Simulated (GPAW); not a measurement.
Input of a GPAW 26.7.0 run:

File run.py:

```python
from ase.dft.bandgap import bandgap
from ase.io import read, write
from ase.units import GPa
from gpaw import GPAW, PW, setup_paths

setup_paths.insert(0, '.')

atoms = read('POSCAR')

calc = GPAW(mode=PW(800),
            xc='PBE',
            kpts={'size': (8, 8, 5), 'gamma': True},
            occupations={'name': 'fermi-dirac', 'width': 0.05},
            nbands=33,
            convergence={'density': 1e-05, 'energy': 1e-05},
            maxiter=150,
            txt='gpaw.txt')
atoms.calc = calc
energy = atoms.get_potential_energy()
forces = atoms.get_forces()
stress = atoms.get_stress()
calc.write('gs.gpw')
write('result.traj', atoms)
print(f'Energy: {energy:.6f} eV')
print('Forces (eV/A):')
print(forces.round(4))
print('Stress (GPa):', (stress / GPa).round(3))
print('Fermi level:', round(calc.get_fermi_level(), 4), 'eV')
print(f'Gap: {bandgap(calc)[0]:.4f} eV, direct: {bandgap(calc, direct=True)[0]:.4f} eV')

path = atoms.cell.bandpath('GXSRAZGYX1A1TY,ZT', npoints=60, eps=1e-4)
bs_calc = calc.fixed_density(kpts=path, symmetry='off', nbands=47,
                             convergence={'bands': 'CBM+6.0', 'eigenstates': 1e-6}, txt='bands.txt')
bs = bs_calc.band_structure()
bs.write('bs.json')
print(f'Gap on the path: {bandgap(bs_calc)[0]:.4f} eV')
```

Contents of POSCAR:

```
CuO
1.0
    1.9909680000     -2.1535500000      0.0000000000
    1.9909680000      2.1535500000      0.0000000000
    0.0000000000      0.0000000000      5.1559280000
Cu O
2 2
Direct
    0.5000000000      0.0000000000      0.0000000000
    0.0000000000      0.5000000000      0.5000000000
    0.5000000000      0.5000000000      0.2500000000
    0.5000000000      0.5000000000      0.7500000000
```

Potentials or basis: PAW data sets generated in the run's folder for this functional, pw.

Launch:

```sh
$ gpaw-setup -f PBE Cu O
$ OMP_NUM_THREADS=1 python run.py
```

**Question.** Estimate the band gap along the path.

**Answer.** None (metal or under the smearing width).

**Question.** What does it give for the pressure?

**Answer.** 3.4 GPa.

Levels at the corners of the path, in eV from the Fermi level:
```
point  band 15  band 16  band 17  band 18  band 19  band 20
    Γ    -2.29    -1.89     0.60     0.78     1.44     6.15
    X    -1.56    -1.24    -1.22     1.14     2.36     7.04
    S    -1.55    -1.50     0.24     0.48     3.72     5.94
    R    -1.99    -1.80    -0.14     0.69     4.36     5.93
    A    -1.43    -1.43    -0.47    -0.47     4.12     4.12
    Z    -1.54    -1.54     0.13     0.13     3.52     3.52
    Γ    -2.29    -1.89     0.60     0.78     1.44     6.15
    Y    -1.58    -1.21    -1.15     1.15     2.21     7.25
   X1    -1.56    -1.24    -1.22     1.14     2.36     7.04
   A1    -1.43    -1.43    -0.47    -0.47     4.12     4.12
    T    -1.40    -1.40    -0.48    -0.48     4.07     4.07
    Y    -1.58    -1.21    -1.15     1.15     2.21     7.25
    Z    -1.54    -1.54     0.13     0.13     3.52     3.52
    T    -1.40    -1.40    -0.48    -0.48     4.07     4.07
```

Caveat: with this Cu data set, volumes or pressures lay over 1.5 % or 2 GPa off other programs in two to four cells of ten; the run has no spin polarisation; semilocal functionals often make such compounds metallic where correlation or magnetic order opens a gap, which also shifts bond lengths.

Cost: a run of the PBE band structure behind this (4 atoms in its input) took 3.5 min on one thread of Arm Neoverse V1. The host was shared, so the time is rough.
